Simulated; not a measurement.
The system is InTe.

```
Te In
1.0
     0.00000    3.08000    3.08000
     3.08000    0.00000    3.08000
     3.08000    3.08000    0.00000
Te In
1 1
Direct
  0.50000 0.50000 0.50000
  0.00000 0.00000 0.00000
```

```yaml
Program: an electronic-structure code
Task: relaxation of cell and atoms
Functional: LDA
Potentials_or_basis: all-electron LAPW, relativistic spinors
Basis_error_allowed: 0.001 eV/atom
k_mesh: 6 × 6 × 6
Occupations: fermi-dirac, width 0.05 eV
Spin: spin-orbit coupling, no magnetisation
```

At the start: volume 29.22 Å³/atom.

Where does the relaxation end?

Over 4 steps the energy falls by 3.2 meV/atom and the volume is 28.46 Å³/atom (-2.6 %); space group Fm-3m (No. 225, to 0.05 Å).

Step by step:
```tsv
step	energy change (eV)	largest force (eV/Å)	volume (Å³)
1	0.0000	0.0000	58.44
2	-0.0056	0.0000	56.33
3	-0.0064	0.0000	56.91
4	-0.0064	0.0000	56.91
```

Final structure:
```cif
data_structure
_symmetry_space_group_name_H-M 'P 1'
_symmetry_Int_Tables_number 1
_cell_length_a 4.3175
_cell_length_b 4.3175
_cell_length_c 4.3175
_cell_angle_alpha 60.000
_cell_angle_beta 60.000
_cell_angle_gamma 60.000
_cell_volume 56.91
loop_
_atom_site_label
_atom_site_type_symbol
_atom_site_fract_x
_atom_site_fract_y
_atom_site_fract_z
_atom_site_occupancy
Te1 Te 0.50000 0.50000 0.50000 1
In1 In 0.00000 0.00000 0.00000 1
```

Caveat: the k mesh is thin for a metal, which can move the energy by tens of meV per atom.

Timing: the LDA cell relaxation with spin-orbit coupling behind this (2 atoms in its input) took 1.9 min of wall time on one thread of Arm Neoverse V2, with a peak memory of 0.46 GiB. The command was `dft run input.yaml --threads 1 --pin off --max-ram 3072MiB --backend cpu --events-out ev --progress --plain --runs-dir out`. The host was shared, so the time is rough. The program was a development build.
